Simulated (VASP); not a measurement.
## TbAg2: equation of state with PBE

Crystal: TbAg2.

```
Tb Ag
1.0
    -1.85450    1.85450    4.62550
     1.85450   -1.85450    4.62550
     1.85450    1.85450   -4.62550
Tb Ag
1 2
Direct
  0.00000 0.00000 0.00000
  0.67500 0.67500 0.00000
  0.32500 0.32500 0.00000
```

```json
{"Program": "VASP 6.6.1", "Task": "equation of state", "Functional": "PBE", "Potentials or basis": "VASP PAW PBE potentials, release 64 (Tb, Ag)", "Cutoff": "520 eV", "k mesh": "10 × 10 × 10", "Occupations": "fermi-dirac, width 0.05 eV", "Spin": "collinear spin, ferromagnetic start", "Starting moments": "[6.0, 0.0, 0.0] μB", "Further INCAR settings": "ALGO = Normal; EDIFF = 1e-07; NBANDS = 32"}
```

```json
{"Equilibrium volume": "outside the volumes run"}
```

Energy against volume, from the lowest point:
```csv
volume (Å³/atom),energy (meV/atom)
19.938,53.30
20.362,24.00
20.786,27.51
21.211,14.51
21.635,5.90
22.059,1.21
22.483,0.00
```

All runs of the series together: 92 min on 1 thread of Intel(R) Xeon(R) 6975P-C (Granite Rapids), on a shared host.

Caveat: the magnetic or orbital state may not be the lowest; without U or exact exchange the f levels are misplaced, which can close gaps and shift moments and volumes. The state reached can hang on the start; a lower one may exist.
